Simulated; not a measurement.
GaSb: a vibration from a frozen displacement

Method: DFT r2SCAN, scalar-relativistic, plane waves, PAW. The runs took a 500 eV cutoff, a Γ-centred 10×10×10 mesh and Gaussian smearing (0.05 eV). Spin–orbit coupling is left out, which matters for the heavy elements here. No spin polarisation. Energies are free energies at this smearing, counted from the undisturbed cell; pressure is positive in compression.

Zero of the scan (relaxed at this level):

```
Ga Sb
1.0
     0.00000    3.06615    3.06615
     3.06615    0.00000    3.06615
     3.06615    3.06615    0.00000
Ga Sb
1 1
Cartesian
  0.0000 0.0000 0.0000
  4.5992 4.5992 4.5992
```

Every Sb atom is moved by x along the Cartesian unit vector (1.000, 0.000, 0.000); the cell and all other atoms stay fixed. The cell's volume is 57.65 Å³; the moved atoms weigh 121.760 u together and the others 69.723 u. Some rows repeat others by symmetry and weren't run.

| x (Å) | ΔE (meV/cell) | total force on the moved atoms along the move (eV/Å) | pressure (GPa) |
| --- | --- | --- | --- |
| -0.2000 | 159.80 | 1.5707 | 0.8125 |
| -0.1750 | 122.85 | 1.3846 | 0.6315 |
| -0.1500 | 90.58 | 1.1959 | 0.4649 |
| -0.1250 | 63.09 | 1.0028 | 0.3178 |
| -0.1000 | 40.47 | 0.8062 | 0.1999 |
| -0.0500 | 10.15 | 0.4055 | 0.0490 |
| 0.0000 | 0.00 | 0.0000 | -0.0008 |
| 0.0500 | 10.15 | -0.4055 | 0.0490 |
| 0.1000 | 40.47 | -0.8062 | 0.1999 |
| 0.1250 | 63.09 | -1.0028 | 0.3178 |
| 0.1500 | 90.58 | -1.1959 | 0.4649 |
| 0.1750 | 122.85 | -1.3846 | 0.6315 |
| 0.2000 | 159.80 | -1.5707 | 0.8125 |

Problem. What frequency belongs to this motion?

Solution. The force constant is k = −dF/dx = 8.110 eV/Å², from the parabola through x = -0.0500, 0 and 0.0500. In every cell the moved atoms swing against the rest, so the mass is μ = m₁m₂/(m₁ + m₂) = 44.335 u, and ν̃ = 521.5 cm⁻¹ × √(|k|/μ) = 223 cm⁻¹. To first order in x, and within 1 %, the force on every atom lies along the move and, within each of the two groups, in proportion to the atom's mass, so this is itself a mode at the zone centre of this cell, taken without macroscopic field (the transverse frequency in a polar insulator).

Problem. How far does the harmonic law reach?

Solution. At x = -0.200 Å, kx²/2 = 162.20 meV against the computed 159.80 meV (-1.5 %): the well is still close to harmonic there.

Problem. The pressure changes with x². What does that say about the frequency under compression?

Solution. With E = k(V)x²/2, k ∝ V^(−2γ) and x scaling with the cell as V^(1/3), P − P0 = −∂E/∂V = (2γ − 2/3) ΔE/V. At x = 0.1000 Å, V(P − P0) = 57.65 × 0.20066 / 160.2 eV = 72.20 meV and ΔE = 40.47 meV, so γ = 1/3 + V(P − P0)/(2ΔE) = 1.23. This is the Grüneisen parameter of the motion under uniform scaling of the cell: shrinking the cell evenly by 1 % in volume raises the frequency by about 1.23 %.

The gap closes along the scan, which can put kinks into the curve.

Run times: 7 of the runs behind this (r2SCAN single point; inputs of 2 atoms) took 7.4 to 23 s of wall time each (median 16 s), on one thread of Intel Xeon 6975P-C (Granite Rapids). Launch command: `dft run input.yaml --threads 1 --pin off --max-ram 2560MiB --backend cpu --events-out ev --progress --plain --runs-dir out`. The hosts were shared with other jobs. The program was a development build.
